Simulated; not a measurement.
Relaxed structure of BF3 on the (110) surface of Sn, one molecule per 61.1 Å² (the molecule's atoms stand last):

```yaml
crystal:
  lattice:
    - [9.29642, 0.00000, 0.00000]
    - [0.00000, 6.57356, 0.00000]
    - [0.00000, 0.00000, 22.64821]
  atoms:
    - { symbol: Sn, position: [0.25000, 0.00000, 0.35323] }
    - { symbol: Sn, position: [0.75000, 0.00000, 0.35323] }
    - { symbol: Sn, position: [0.50000, 0.25000, 0.35323] }
    - { symbol: Sn, position: [0.00000, 0.25000, 0.35323] }
    - { symbol: Sn, position: [0.55527, 0.64713, 0.41606] }
    - { symbol: Sn, position: [0.93701, 0.63566, 0.42089] }
    - { symbol: Sn, position: [0.75155, 0.51212, 0.52301] }
    - { symbol: Sn, position: [0.24322, 0.75729, 0.46665] }
    - { symbol: Sn, position: [0.91986, 0.09197, 0.47418] }
    - { symbol: Sn, position: [0.49308, 0.79473, 0.54912] }
    - { symbol: Sn, position: [0.26024, 0.26019, 0.46440] }
    - { symbol: Sn, position: [0.59820, 0.14398, 0.47680] }
    - { symbol: B, position: [0.78972, 0.29692, 0.66161] }
    - { symbol: F, position: [0.69349, 0.42178, 0.68512] }
    - { symbol: F, position: [0.92844, 0.34274, 0.66345] }
    - { symbol: F, position: [0.74781, 0.11852, 0.64010] }
```

Level of theory: DFT PBE+D3(BJ), scalar-relativistic, plane waves, PAW. Cutoff 420 eV; k points 2×3×1 on the computed 16-atom cell (Γ-centred); Gaussian smearing, width 0.10 eV; no spin polarisation. A dipole correction removes the field between periodic images along c.

The slab and the molecular layer are also computed alone at these places.

(1) How does the adsorption energy per molecule split into interaction and deformation?

(2) How much charge moves across the plane at z = 13.47 Å, midway between slab and molecule?

(3) How does the density difference (whole less rigid parts, positive where electrons gather), summed over the plane, run along c?

Results:

(1) E_ads = -2.699 eV: interaction of the rigid parts -0.172 eV, deformation of the slab -2.532 eV, deformation of the molecule with its lateral interactions +0.005 eV.

(2) No net charge (under 0.01 e); half the integral of |Δρ| is 0.10 e.

(3) (z (Å), Δρ (e/Å)): (6.09, 0.001), (6.23, 0.001), (6.37, 0.002), (6.65, 0.002), (6.79, 0.002), (6.94, 0.002), (7.08, 0.001), (7.36, -0.001), (7.50, -0.002), (7.64, -0.003), (7.79, -0.004), (7.93, -0.004), (8.21, -0.003), (8.35, -0.001), (8.49, 0.000), (8.63, 0.001), (8.78, 0.002), (9.06, 0.002), (9.20, 0.001), (9.34, -0.001), (9.48, -0.002), (9.77, -0.004), (9.91, -0.005), (10.05, -0.004), (10.19, -0.002), (10.33, 0.000), (10.62, 0.005), (10.76, 0.006), (10.90, 0.006), (11.04, 0.003), (11.32, -0.006), (11.47, -0.011), (11.61, -0.014), (11.75, -0.016), (11.89, -0.017), (12.17, -0.020), (12.31, -0.019), (12.46, -0.013), (12.60, -0.005), (12.74, 0.005), (13.02, 0.016), (13.16, 0.017), (13.31, 0.017), (13.45, 0.015), (13.73, 0.012), (13.87, 0.009), (14.01, 0.006), (14.16, 0.003), (14.30, -0.001), (14.58, -0.008), (14.72, -0.009), (14.86, -0.008), (15.00, -0.007), (15.29, 0.004), (15.43, 0.003), (15.57, 0.000), (15.71, 0.002), (15.85, 0.005), (16.14, 0.006), (16.28, 0.005), (16.42, 0.004), (16.56, 0.003), (16.70, 0.002), (16.99, 0.001), (17.13, 0.001), (17.27, 0.001), (17.41, 0.000), (17.69, 0.000), (17.84, 0.000), (17.98, 0.000)

Wall-clock times, where recorded: PBE+D3(BJ) cell relaxation (2 atoms), 9.4 s; PBE+D3(BJ) single point (3 runs, 4 to 16 atoms), 2.9 to 21 s each; PBE+D3(BJ) relaxation (5 runs, 4 to 16 atoms), 15 s to 29 min each. They ran on 4 threads of various Intel Xeon processors. Launch command of the longest: `dft run input.yaml --threads 4 --pin off --max-ram 10240MiB --backend cpu --events-out ev --progress --plain --runs-dir out`. The times give a sense of scale, and aren't a controlled comparison. The hosts were shared, and the program was a development build.
